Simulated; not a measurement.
**MgBr2 under changes of volume**

One of the cells (26.232 Å³/atom); the others are scaled copies at fixed shape and fractional positions:

```
Br Mg
1.0
     3.81000    0.00000    0.00000
    -1.90500    3.29956    0.00000
     0.00000    0.00000    6.26000
Br Mg
2 1
Direct
  0.66667 0.33333 0.75000
  0.33333 0.66667 0.25000
  0.00000 0.00000 0.00000
```

```yaml
Program: an electronic-structure code
Functional: PBE
Potentials_or_basis: built-in PAW
Cutoff: "420 eV (not typed: the program's choice for these potentials)"
k_mesh: 8 × 8 × 5
Occupations: fermi-dirac, width 0.05 eV
Spin: no spin polarisation
```

```csv
volume (Å³/atom),energy over the lowest point (meV/atom),pressure (GPa),gap on the mesh (eV),largest force (eV/Å)
24.658,22.61,3.7,4.55,0.034
25.183,12.30,2.6,4.45,0.145
25.707,5.32,1.7,4.36,0.248
26.232,?,?,?,?
26.757,0.00,0.0,4.18,0.433
27.281,1.10,-0.7,4.10,0.516
27.806,4.39,-1.3,4.02,0.592
```

Problem. What does the run at 26.232 Å³/atom give?

Solution. Energy over the lowest point 1.32 meV/atom; pressure 0.8 GPa; gap on the mesh 4.27 eV; largest force 0.344 eV/Å.

Worked out: A Birch-Murnaghan fit of order 3 (a polynomial in V^(-2/3)) to the other rows has its minimum at 26.77 Å³/atom with B0 = V·E''(V) = 38 GPa and B' = 4.3 at fixed shape and positions, which overstates the stiffness. It gives 1.31 meV/atom at 26.232 Å³/atom, against the run's 1.32, and -dE/dV = 0.8 GPa, against 0.8. A straight line through the other rows of the gap, of slope -4.41 eV per unit of ln V (its deformation potential), gives 4.27 eV, against the run's 4.27.

Energies are extrapolated to zero smearing.

Caveats: odd divisions of the mesh miss points on the zone boundary, where band edges often lie, so the gap on the mesh can be too wide; the cell's inner coordinates are idealised or old, which leaves forces on the atoms; this functional lacks dispersion, which binds the layers, so the pressure and a relaxed spacing across them are unreliable.

A mesh can miss the band edges. Spin-orbit coupling on Br is left out.

Time and hardware: 7 timed runs behind this (PBE single point; inputs of 3 atoms) took 1.5 to 2 s of wall time each (median 1.5 s), on 2 threads of Arm Neoverse V1. Launch command: `dft run input.yaml --threads 2 --pin off --max-ram 5120MiB --backend cpu --events-out ev --progress --plain --runs-dir out`. The hosts were shared, and the program was a development build.
